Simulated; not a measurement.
HgI, DFT, LDA, all-electron PAW with datasets made for the crystal, scalar-relativistic, run on 1 thread of Intel(R) Xeon(R) 6975P-C (Granite Rapids) on a shared host.

The cell is COD entry 1011078, as deposited and not checked against the literature; nothing was relaxed. It is an old determination, and later ones may differ. The listed cell was then made from it by scaling, straining or moving an atom.

Command: `dft run input.yaml --threads 1 --pin off --max-ram 4096MiB --backend cpu --events-out ev --progress --plain --runs-dir out`

```yaml
crystal:
  lattice:
    - [-2.46, 2.46, 5.74695]
    - [2.46, -2.46, 5.74695]
    - [2.46, 2.46, -5.74695]
  atoms:
    - { symbol: Hg, position: [0.116, 0.116, 0.0] }
    - { symbol: Hg, position: [0.884, 0.884, 0.0] }
    - { symbol: I, position: [0.347, 0.347, 0.0] }
    - { symbol: I, position: [0.653, 0.653, 0.0] }
kpoints:
  mp_grid: { grid: [8, 8, 8] }
scf:
  occupations: { method: fermi_dirac, width: 0.02 }
hamiltonian:
  xc: lda
  pseudopotentials: { kind: all_electron, datasets: crystal }
output:
  forces: true
  stress: true
  eigenvalues: true
  efg: { contact_densities: true }
```

(1) How large is the problem that the program sets up?

(2) Estimate the wall time and the peak memory.

(3) And the same cell and mesh by PAW with the default files, asked for forces, stress, eigenvalues, efg, on the same hardware?

## Answers

(1) 59 irreducible k-points, 1331 plane waves at Γ, 23 bands.

(2) 15 s of wall time for 10 SCF iterations, with a peak of 0.81 GiB. Times on shared machines scatter by tens of per cent.

(3) 11 s, peak memory 0.61 GiB.
